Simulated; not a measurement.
TiWC2 under changes of volume

One of the cells (10.308 Å³/atom); the others are scaled copies at fixed shape and fractional positions:

```
CELL_PARAMETERS angstrom
1.53442 0.88590 5.05550
-1.53442 0.88590 5.05550
0.00000 -1.77180 5.05550
ATOMIC_POSITIONS crystal
W 0.00000 0.00000 0.00000
Ti 0.50000 0.50000 0.50000
C 0.75063 0.75063 0.75063
C 0.24937 0.24937 0.24937
```

The cell comes from a database or a generator and needn't be the stable form of this composition.

- Program: an electronic-structure code
- Functional: r2SCAN
- Potentials or basis: all-electron LAPW, scalar-relativistic
- Cutoff: 312 eV (chosen from the basis error)
- Basis error allowed: 0.002 eV/atom
- k mesh: 10 × 10 × 10
- Occupations: fermi-dirac, width 0.05 eV
- Spin: no spin polarisation

| volume (Å³/atom) | energy over the lowest point (meV/atom) | pressure (GPa) | largest force (eV/Å) |
| --- | --- | --- | --- |
| 9.690 | 26.12 | 18.2 | 0.208 |
| 9.896 | 8.09 | 10.0 | 0.101 |
| 10.102 | 0.00 | 2.7 | 0.002 |
| 10.308 | 0.87 | -3.9 | 0.089 |
| 10.514 | 9.81 | -9.9 | 0.173 |
| 10.721 | ? | ? | ? |
| 10.927 | 48.79 | -20.0 | 0.322 |

What does the run at 10.721 Å³/atom give?

Energy over the lowest point 26.03 meV/atom; pressure -15.2 GPa; largest force 0.251 eV/Å.

Worked out: A Birch-Murnaghan fit of order 3 (a polynomial in V^(-2/3)) to the other rows has its minimum at 10.18 Å³/atom with B0 = V·E''(V) = 330 GPa and B' = 4.2 at fixed shape and positions, which overstates the stiffness. It gives 26.07 meV/atom at 10.721 Å³/atom, against the run's 26.03, and -dE/dV = -15.2 GPa, against -15.2.

Energies are extrapolated to zero smearing.

Timing: 7 timed runs behind this (r2SCAN single point; inputs of 4 atoms) took 45 to 56 s of wall time each (median 48 s), on 2 threads of AMD EPYC 7R13 (Zen 3). Launch command: `dft run input.yaml --threads 2 --pin off --max-ram 8192MiB --backend cpu --events-out ev --progress --plain --runs-dir out`. The hosts were shared, so the times are rough. The program was a development build.
